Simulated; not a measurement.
**AlP: strain energy, fitted**

AlP, P6_3mc, a = 3.888 Å, c = 6.381 Å. This isn't the usual stable structure of the compound. The program: PBE, PAW, 420 eV, Γ-centred 9×9×4 mesh on 4 atoms, Gaussian smearing 0.02 eV; no spin polarisation. Series: uniaxial strain along c, with a, b and atoms relaxed; x is the strain in per cent. y is the free energy over the unstrained cell, V0 = 20.880 Å³/atom.

```
x (%) y (meV/atom)
 -4.5             ?
 -3.0          9.10
 -1.5          2.28
  0.0          0.00
  1.5          2.17
  3.0          8.65
  4.5         19.25
```

Q: Fit y = c2 x² + c3 x³ to the other rows, turn c2 into a modulus, and predict the missing energy.

A: Least squares on the rows shown. y = 0.98691 x² − 0.0081240 x³. In eV per unit strain² c2 is 9.869; this is Young's modulus along the axis (E = ½ Y V0 ε²): 2 × 9.869 × 160.2 / (20.880) = 151 GPa. The unstrained cell keeps some stress along the strain, worth a slope of -0.03 meV/atom per %, which the form leaves out. At x = -4.5 the fit asked for gives 20.73 meV/atom. The run gave 20.50 meV/atom, so the fit is 0.23 meV/atom too high, 1.1 % of the span of the series, against an rms of 0.02 meV/atom on the fitted rows. The row lies outside the fitted range. With a term in x⁴ added, a fit to the same known rows predicts 20.78 meV/atom, further off still.

Timing: 14 of the runs behind this (inputs of 4 atoms) took 4.2 to 26 s of wall time each (median 8.3 s), on one thread of Arm Neoverse V1 or Intel Xeon 6975P-C (Granite Rapids). For example: PBE single point, 4.2 s; PBE cell relaxation (6 runs), 17 to 26 s each. This isn't a like-for-like benchmark. The hosts were shared, so the times are rough. The program was a development build.
